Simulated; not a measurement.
**Nuclear-site quantities of NbGa$_{3}$ as the cell is scaled**

```
CELL_PARAMETERS angstrom
-1.89650 1.89650 4.35245
1.89650 -1.89650 4.35245
1.89650 1.89650 -4.35245
ATOMIC_POSITIONS crystal
Nb 0.00000 0.00000 0.00000
Ga 0.50000 0.50000 0.00000
Ga 0.75000 0.25000 0.50000
Ga 0.25000 0.75000 0.50000
```

Atom numbers follow the list: Nb1, Ga2, Ga3, Ga4.

The conventional cell has a = 3.793 Å, b = 3.793 Å, c = 8.705 Å, α = 90.00°, β = 90.00°, γ = 90.00°. Around Nb (atom 1) lie 12 Ga at 2.68 to 2.89 Å. Ga (atom 2) has 4 Nb at 2.68 Å and 8 Ga at 2.89 Å as nearest neighbours. Ga (atom 3) has 8 Ga at 2.68 to 2.89 Å and 4 Nb at 2.89 Å as nearest neighbours.

The cell comes from COD entry 8107412, which wasn't checked; take it as a given geometry.

These are results of DFT, LDA, all-electron PAW with datasets made for the crystal, scalar-relativistic, not measurements.

The runs use a Γ-centred 14×14×14 k mesh, Fermi–Dirac smearing of 0.05 eV, cutoff 260 eV (chosen by the program for this cell), no spin polarisation.

The contact density is the mean electron density over the nuclear volume; its changes follow the s electrons' response to bonding and compression. Changes below are taken from the unscaled cell, where it is 538603 e/Å³ at Nb1, 186551 e/Å³ at Ga2, 186536 e/Å³ at Ga3.

Volumes at which the program chose other datasets or cutoffs are left out.

The datasets are made afresh for each cell, so very small changes are uncertain.

Problem. Tabulate the changes with volume.

Solution. 
```csv
V/V(cell),P (GPa),Δρ(0) Nb1 (e/Å³),Δρ(0) Ga2 (e/Å³),Δρ(0) Ga3 (e/Å³)
1.0000,-5.4,0.00,0.00,0.00
1.0100,-6.6,-0.13,-0.01,0.18
1.0200,-7.7,-0.24,-0.01,0.39
1.0400,-9.7,-0.46,0.01,0.82
1.0600,-11.5,-0.68,0.06,1.27
```

Run times: 5 timed runs behind this (inputs of 4 atoms) took 79 s to 2.2 min of wall time each (median 1.9 min), on one thread of AMD EPYC 7R43 (Zen 3) or Arm Neoverse V1. Launch command: `dft run input.yaml --threads 1 --pin off --max-ram 4096MiB --backend cpu --events-out ev --progress --plain --runs-dir out`. The hosts were shared, so the times are rough. The program was a development build.
